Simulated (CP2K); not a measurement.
Crystal: GaN.

```
Ga N
1.0
     3.18693    0.00000    0.00000
     1.59347    2.75996    0.00000
     1.59347    0.91999    2.60212
Ga N
1 1
Direct
  0.00000 0.00000 0.00000
  0.25000 0.25000 0.25000
```

The cell is a database's computed one.

Base run:

* Program: CP2K 2026.2
* Functional: PBE
* Potentials or basis: GTH_SOC_POTENTIALS Ga GTH-PBE-q13, N GTH-PBE-q5; DZVP-MOLOPT-SR-GTH basis
* Density cutoff: 6123 eV
* k mesh: 10 × 10 × 10
* Occupations: fermi-dirac, width 0.05 eV
* Spin: spin-orbit coupling, no magnetisation

Its results: pressure 7.5 GPa.

Question: The run is repeated on the same cell with these changes: functional from PBE to HLE16. What comes out?

Answer: Pressure -25.6 GPa.

Caveats: the basis of atomic orbitals isn't converged, which shifts pressures, moduli and gaps; the run breaks the cell's symmetry a little; the potentials were made for a functional far from this one (some runs); the potentials were made for another functional, which shifts forces and pressure (some runs).

Wall-clock times with 2 atoms in the input: PBE band structure with spin-orbit coupling, 90 s; HLE16 band structure with spin-orbit coupling, 96 s. They ran on one thread of Arm Neoverse V2. This isn't a like-for-like benchmark. The hosts were shared with other jobs, which can slow a run.
